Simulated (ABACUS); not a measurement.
**TiCo3 in ABACUS: the effect of starting spin order**

TiCo3:

```xyz
4
Lattice="3.5710 0.0000 0.0000 0.0000 3.5710 0.0000 0.0000 0.0000 3.5710" Properties=species:S:1:pos:R:3 pbc="T T T"
Co    1.7855    1.7855    0.0000
Co    1.7855    0.0000    1.7855
Co    0.0000    1.7855    1.7855
Ti    0.0000    0.0000    0.0000
```

Alike in all runs:

```yaml
Program: ABACUS 3.10.1
Task: single point
Functional: PBE
Potentials_or_basis: PseudoDojo NC SR 0.4.1 PBE standard
Cutoff: 1361 eV
Density_cutoff: 5442 eV
Basis: DZP LCAO (the cutoffs set its grid)
k_mesh: 5 × 5 × 5
Occupations: fermi-dirac, width 0.05 eV
```

One run gave: energy over the lowest run 10.2 meV/atom; pressure 1.4 GPa; final net moment 0.42 μB; final largest site moment 0.18 μB. Which starting spin order did it use?
A. no spin
B. ferri
C. afm
D. fm
E. fm, larger start moments

C.

```tsv
starting spin order	spin	starting moments	energy over the lowest run (meV/atom)	pressure (GPa)	final net moment (μB)	final largest site moment (μB)
no spin	no spin polarisation	-	10.9	1.2	0.00	0.00
fm	collinear spin, ferromagnetic start	[2.0, 2.0, 2.0, 1.0] μB	0.0	6.2	2.39	1.05
fm, larger start moments	collinear spin, ferromagnetic start	[3.5, 3.5, 3.5, 2.5] μB	0.0	6.2	2.39	1.05
afm	collinear spin, antiferromagnetic start	[2.0, -2.0, 2.0, -1.0] μB	10.2	1.4	0.42	0.18
ferri	collinear spin, ferrimagnetic start	[2.0, -1.0, 2.0, -0.5] μB	0.0	6.2	2.39	1.02
```

Caveats: the atomic orbitals were generated for these runs and aren't a published set; the basis of atomic orbitals isn't converged, which shifts pressures, moduli and gaps.

Run times: 5 timed runs behind this (PBE single point; inputs of 4 atoms) took 21 s to 1.9 min of wall time each (median 65 s), on 4 MPI ranks of Intel Xeon Platinum 8375C (Ice Lake). Launch command: `OMP_NUM_THREADS=1 mpirun -np 4 abacus > log`. The hosts were shared, so the times are rough.
